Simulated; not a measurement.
# VPbO₃: relaxation

The input file (plane waves):

```yaml
crystal:
  lattice:
    - [3.81718905, 3.81718905, 0.0]
    - [3.81718905, -3.81718905, 0.0]
    - [0.0, 0.0, 4.66688293]
  atoms:
    - { symbol: Pb, position: [0.0, 0.0, 0.0] }
    - { symbol: Pb, position: [0.5, 0.5, 0.0] }
    - { symbol: V, position: [0.0, 0.5, 0.5677] }
    - { symbol: V, position: [0.5, 0.0, 0.5677] }
    - { symbol: O, position: [0.0, 0.5, 0.2087] }
    - { symbol: O, position: [0.5, 0.0, 0.2087] }
    - { symbol: O, position: [0.25, 0.25, 0.6919] }
    - { symbol: O, position: [0.75, 0.75, 0.6919] }
    - { symbol: O, position: [0.25, 0.75, 0.6919] }
    - { symbol: O, position: [0.75, 0.25, 0.6919] }
  symmetry: { detect: false, time_reversal: true }
kpoints:
  mp_grid: { grid: [5, 5, 5], shift: [0, 0, 0] }
magnetization:
  spin_polarized: true
scf:
  occupations: { method: fermi_dirac }
  lower_state_search: "off"
hamiltonian:
  pseudopotentials: { kind: paw }
  xc: pbe
  hubbard:
    projectors: all-electron-ortho-atomic
    sites: [{ species: V, l: d, u_eff: 1.47 }]
basis:
  ecutwfc: 420
  fft_grid_basis: typed
relax:
  max_steps: 80
output:
  forces: true
  stress: true
  eigenvalues: true
  bader: true
  populations: true
  elf: true
  write_potential: true
  volumetric_format: npy
  dos:
    e_range: [-12, 8]
    de: 0.05
    projected: { site_lists: { O: [O], Pb: [Pb], V: [V] } }
checkpoint:
  read: saved_state
```

Run with:

```bash
dft run input.yaml --threads 2 --pin off --max-ram 4096MiB --backend cpu --events-out ev --progress --plain --runs-dir out
```

Origin of the cell: a database entry, scaled a little.

The smearing width isn't typed, so it takes its default of 0.1 eV.

The saved state is a converged single point of the same cell, with its larger moments on V3 down, V4 up.

The program first moved the atoms by about 0.01 Å at random, to leave a saddle point that the symmetry would hold.

Excerpt of the output:

```
Warning: output.stress: scf.convergence.dr2_threshold = 1e-7 eV (the SCF's general default) is looser than the 1e-9 eV advised for a printed stress (1e-10 eV for each atom of the cell: 10). W […]
Pb: projections on atomic orbitals take those of the free atom [Xe 4f14] 5d10 6s2 6p2, of charge +0.00 (hamiltonian.pseudopotentials.projection_atoms); the dataset's partial waves leave at mo […]
V: projections on atomic orbitals take those of the free atom [Ne] 3s2 3p6 3d3 4s2, of charge +0.00 (hamiltonian.pseudopotentials.projection_atoms); the dataset's partial waves leave at most […]
O: projections on atomic orbitals take those of the free atom [He] 2s2 2p4, of charge +0.00 (hamiltonian.pseudopotentials.projection_atoms); the dataset's partial waves leave at most 1.9e-8 o […]
band count auto-derived: 58 (N_el = 90.0; filled up to band 45; 55 by the electrons, moments and atoms)
the start keeps a symmetry that the run doesn't impose, so 10 atoms are moved at random by 1.00e-2 Å, to let the relaxation leave a saddle point. relax.escape_saddle: false keeps them in place
Pseudopotentials: kind: paw
Pseudopotential: Pb, paw, valence charge 14, recommended cutoff 420 eV (normal), Pb.paw
Pseudopotential: V, paw, valence charge 13, recommended cutoff 420 eV (normal), V.paw
Pseudopotential: O, paw, valence charge 6, recommended cutoff 420 eV (normal), O.paw
Functional definition: PBE
[… 14 lines left out …]
Initial density: read from a saved state, or passed on in memory by an earlier SCF of this step, an earlier step, the calling program or the single point that the run made first
Functional: x = pbe(κ = 0.804, μ = 0.219515), c = pbe(β = 0.066725)
SCF iter   1: F=—  HF=-33043.384092 eV  Δρ=4.21e-3  dr2=5.36e-3  dr2_m=8.60e-3  M=0.000 μB ∫|m|=2.316 μB
SCF iter   2: F=—  HF=-33043.489824 eV  Δρ=2.97e-3  dr2=2.08e-3  dr2_m=4.26e-3  M=0.000 μB ∫|m|=2.317 μB
SCF iter   3: F=—  HF=-33043.620245 eV  Δρ=1.15e-3  dr2=5.56e-3  dr2_m=1.87e-4  M=-0.000 μB ∫|m|=2.313 μB
SCF iter   4: F=—  HF=-33043.627054 eV  Δρ=8.55e-5  dr2=2.81e-5  dr2_m=1.75e-6  M=-0.000 μB ∫|m|=2.316 μB
SCF iter   5: F=—  HF=-33043.627106 eV  Δρ=4.58e-5  dr2=1.16e-5  dr2_m=4.56e-7  M=0.000 μB ∫|m|=2.316 μB
SCF iter   6: F=—  HF=-33043.627121 eV  Δρ=1.85e-5  dr2=1.77e-6  dr2_m=1.72e-8  M=-0.000 μB ∫|m|=2.317 μB
SCF iter   7: F=—  HF=-33043.627121 eV  Δρ=9.62e-6  dr2=4.37e-7  dr2_m=6.78e-9  M=-0.000 μB ∫|m|=2.317 μB
SCF iter   8: F=-33043.627121 eV  HF=-33043.627121 eV  Δρ=2.16e-6  dr2=2.95e-8  dr2_m=9.12e-10  M=0.000 μB ∫|m|=2.317 μB
relax step   1: F+E_penalty+E_count = -33043.616941 eV  Δ(F+E_penalty+E_count) = +0.000e0 eV  max|allowed force component| = 9.862e-1 eV/Å  Δτ_max = 0.0000 Å  (10 SCF iters, accepted)
relax step   2: F+E_penalty+E_count = -33043.648582 eV  Δ(F+E_penalty+E_count) = -3.164e-2 eV  max|allowed force component| = 3.126e-1 eV/Å  Δτ_max = 0.0616 Å  (6 SCF iters, dr2 threshold 6.08e-5 eV, accepted)
relax step   3: F+E_penalty+E_count = -33043.658441 eV  Δ(F+E_penalty+E_count) = -9.859e-3 eV  max|allowed force component| = 1.844e-1 eV/Å  Δτ_max = 0.0241 Å  (6 SCF iters, dr2 threshold 6.11e-6 eV, accepted)
relax step   4: F+E_penalty+E_count = -33043.659316 eV  Δ(F+E_penalty+E_count) = -8.749e-4 eV  max|allowed force component| = 8.794e-2 eV/Å  Δτ_max = 0.0051 Å  (4 SCF iters, dr2 threshold 3.42e-6 eV, accepted)
relax step   5: F+E_penalty+E_count = -33043.659546 eV  Δ(F+E_penalty+E_count) = -2.299e-4 eV  max|allowed force component| = 1.419e-3 eV/Å  Δτ_max = 0.0028 Å  (5 SCF iters, dr2 threshold 1.76e-6 eV, accepted)
relax step   6: F+E_penalty+E_count = -33043.659547 eV  Δ(F+E_penalty+E_count) = -7.074e-7 eV  max|allowed force component| = 1.491e-3 eV/Å  Δτ_max = 0.0000 Å  (4 SCF iters, accepted)
WARN: the relaxation ended near the 16 symmetry operations of its rattled start. A stable structure does so, and so can a saddle point along a move or strain that wasn't checked. `relax.rando […]
SCF 7 converged in 4 iterations: F = -33043.659547 eV  dr2 = 7.86e-8
SCF converged after 4 iterations
Magnetization: 0.0000 μB (45.0000 up, 45.0000 down)
Absolute magnetization: 2.2900 μB (∫|ρ↑−ρ↓|, with the PAW one-centre terms)
Spin contamination: 0.9828 ħ² per cell (⟨S²⟩ above its minimum at these occupations)
Per-site moments (μB) at R_I (Å): [(3.061e-7, 0.996644), (3.057e-7, 0.996666), (-0.682786, 0.683869), (0.682799, 0.683880), (0.062523, 0.683869), (-0.062524, 0.683880), (-8.651e-6, 0.821293), […]
Free energy (F): -33043.659547 eV
Harris-Foulkes:  -33043.659547 eV  (|F-HF|=6.50e-8)
Internal energy: -33043.657241 eV  (E = F + TS)
E sigma→0 (E₀):  -33043.658394 eV
Entropy (-TS):   -0.002306 eV (-0.231 meV/atom)
Fermi energy:    10.702064 eV
--- Per-component energies (eV) ---
  E_band       = -534.015974
  E_kinetic    = 2293.977833
  E_local      = -6639.972447  (includes V_loc(G=0)·N_el)
  E_nonlocal   = 892.803054
  E_hartree    = 2671.717355
  E_xc         = -1145.816216
  E_vxc        = -1160.742664  (∫ρ·V_xc dr)
  E_hubbard    = 2.484505  (on-site DFT+U / exact-exchange correction)
  E_vhub       = 0.163428  (the Hubbard potential's part of the band-sum identity)
  E_paw        = -23976.272144  (= ΣΔE_a)
  E_vpaw       = -1263.695304  (= ΣTr[D̂ρ^β])
  E_aug_tail   = 0.015286  (compensation charges beyond the density's cutoff)
  E_ewald      = -7142.594468
  E_smearing   = -0.002306  (= −TS)
  Σ components = -33043.659547   (vs F -33043.659547, Δ=0.00e0)
--- Forces (eV/Å), atoms counted from 1 ---
  atom   1  Pb     0.000229    -0.000437     0.000094
  atom   2  Pb    -0.000161    -0.000321     0.000195
  atom   3  V      0.000397    -0.001152     0.001508
  atom   4  V      0.000387    -0.000756     0.001252
  atom   5  O      0.000062     0.000341    -0.000126
  atom   6  O      0.000028     0.000094     0.000752
  atom   7  O     -0.000420     0.000787    -0.000388
  atom   8  O     -0.000056     0.000837    -0.001284
  atom   9  O     -0.000396     0.000449    -0.001120
  atom  10  O     -0.000067     0.000140    -0.000706
  max |Σ_I F_I| component: 1.78e-4 eV/Å
--- Stress (GPa, compression-positive) ---
        2.289270       0.000000      -0.000030
        0.000000       2.289537      -0.000544
        0.000001      -0.000608       3.035257
  P = ⅓ Tr σ = 2.5380 GPa (25.380 kbar)
Occupation matrices written to <dir>
--- Relaxed structure (6 steps of the walk, 6 accepted, 0 SCFs on fresh bases) ---
  F+E_penalty+E_count = -33043.659547 eV   max|allowed force component| = 1.491e-3 eV/Å
  atoms:
    - { symbol: Pb, position: [0.000374, -0.000596, 0.006295] }
    - { symbol: Pb, position: [0.500375, 0.499402, 0.006292] }
    - { symbol: V, position: [0.000368, 0.499405, 0.567185] }
    - { symbol: V, position: [0.500369, -0.000598, 0.567175] }
    - { symbol: O, position: [0.000335, 0.499452, 0.211944] }
    - { symbol: O, position: [0.500370, -0.000605, 0.211929] }
    - { symbol: O, position: [0.250371, 0.249437, 0.688740] }
    - { symbol: O, position: [0.750349, 0.749416, 0.688812] }
    - { symbol: O, position: [0.250354, 0.749434, 0.688793] }
    - { symbol: O, position: [0.750371, 0.249409, 0.688765] }
--- Löwdin populations: 10 sites ---
  site symbol       q [e]    m [muB]
     0     Pb     13.0958     0.0000
     1     Pb     13.0958     0.0000
     2      V     11.6296    -1.0177
     3      V     11.6296     1.0177
     4      O      6.5663     0.0857
     5      O      6.5663    -0.0857
     6      O      6.7709    -0.0000
     7      O      6.7709     0.0000
     8      O      6.7709     0.0000
     9      O      6.7709    -0.0000
  spilling = 0.003699 (of n_electrons = 90.000000)
--- Bader charges: 10 sites ---
  site symbol  charge [e]  shift [e]    m [muB]
     0     Pb      1.3557     0.0005     0.0000
     1     Pb      1.3557     0.0005     0.0000
     2      V      2.0519     0.0049    -0.9625
     3      V      2.0519     0.0049     0.9625
     4      O     -1.0128     0.0043     0.0636
     5      O     -1.0128     0.0043    -0.0636
     6      O     -1.1974     0.0001     0.0000
     7      O     -1.1974     0.0001     0.0000
     8      O     -1.1974     0.0001     0.0000
     9      O     -1.1974     0.0001     0.0000
  estimated error of the sums over rays = 3.7e-4 e
```

Before:

Space group P4mm (No. 99); the run's cell has a = 5.398 Å, b = 5.398 Å, c = 4.667 Å, α = 90.00°, β = 90.00°, γ = 90.00°. Shortest distances: O–V 1.68 Å, O–Pb 2.39 Å, O–O 2.70 Å, Pb–V 3.37 Å.

After:

Space group P4mm (No. 99); the run's cell has a = 5.398 Å, b = 5.398 Å, c = 4.667 Å, α = 90.00°, β = 90.00°, γ = 90.00°. Shortest distances: O–V 1.66 Å, O–Pb 2.42 Å, O–O 2.70 Å, Pb–V 3.39 Å.

```yaml
Free_energy_lowered_by: 4.3 meV/atom
Final_pressure: 2.54 GPa
Relaxation_steps_listed: 6
Site_moments_at_the_end_small_spheres_which_read_low: V3 -0.7, V4 +0.7 μB
Total_moment: 0.00 μB
```

Caveats: no spin-orbit coupling, though heavy elements are present; the SCF threshold is looser than advised for a stress; the displaced walk ended near the symmetry of the start; the magnetic state was chosen at the start cell and may not be the lowest after relaxing; the program displaced the start to leave a saddle point.

It ran for 7.5 min on 2 threads of Arm Neoverse V2, with other jobs on the host, peak memory 1.1 GiB, from a saved density.
